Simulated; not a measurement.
## GdPd3 under changes of volume

One of the cells (16.979 Å³/atom); the others are scaled copies at fixed shape and fractional positions:

```
Gd Pd
1.0
     4.08000    0.00000    0.00000
     0.00000    4.08000    0.00000
     0.00000    0.00000    4.08000
Gd Pd
1 3
Direct
  0.00000 0.00000 0.00000
  0.50000 0.50000 0.00000
  0.50000 0.00000 0.50000
  0.00000 0.50000 0.50000
```

| Quantity | Value |
| --- | --- |
| Program | unnamed code |
| Functional | RPBE |
| Potentials or basis | built-in PAW |
| Cutoff | 420 eV (not typed: the program's choice for these potentials) |
| k mesh | 7 × 7 × 7 |
| Occupations | fermi-dirac, width 0.05 eV |
| Spin | collinear spin, ferromagnetic start |
| Starting moments | [7.0, 0.0, 0.0, 0.0] μB |

| volume (Å³/atom) | energy over the lowest point (meV/atom) | pressure (GPa) |
| --- | --- | --- |
| 15.961 | 143.50 | 22.1 |
| 16.300 | ? | ? |
| 16.640 | 67.29 | 14.1 |
| 16.979 | 40.99 | 10.7 |
| 17.319 | 21.48 | 7.7 |
| 17.659 | 8.02 | 5.0 |
| 17.998 | 0.00 | 2.6 |

Task: What does the run at 16.300 Å³/atom give?

Result: Energy over the lowest point 101.16 meV/atom; pressure 17.9 GPa.

Worked out: A Birch-Murnaghan fit of order 3 (a polynomial in V^(-2/3)) to the other rows has its minimum at 18.41 Å³/atom, just outside them, with B0 = V·E''(V) = 109 GPa and B' = 5.0. It gives 101.20 meV/atom at 16.300 Å³/atom, against the run's 101.16, and -dE/dV = 17.9 GPa, against 17.9.

Energies are extrapolated to zero smearing.

Caveats: without U or exact exchange the f levels are misplaced, which can shift volumes; the PAW data sets come from PBE, with cores solved anew for the run's functional, which leaves a small shift of forces and pressure.

Timing: 7 timed runs behind this (RPBE single point; inputs of 4 atoms) took 7.7 to 9.7 s of wall time each (median 9.2 s), on 2 threads of Arm Neoverse V1. Launch command: `dft run input.yaml --threads 2 --pin off --max-ram 5120MiB --backend cpu --events-out ev --progress --plain --runs-dir out`. The hosts were shared, so the times are rough. The program was a development build.
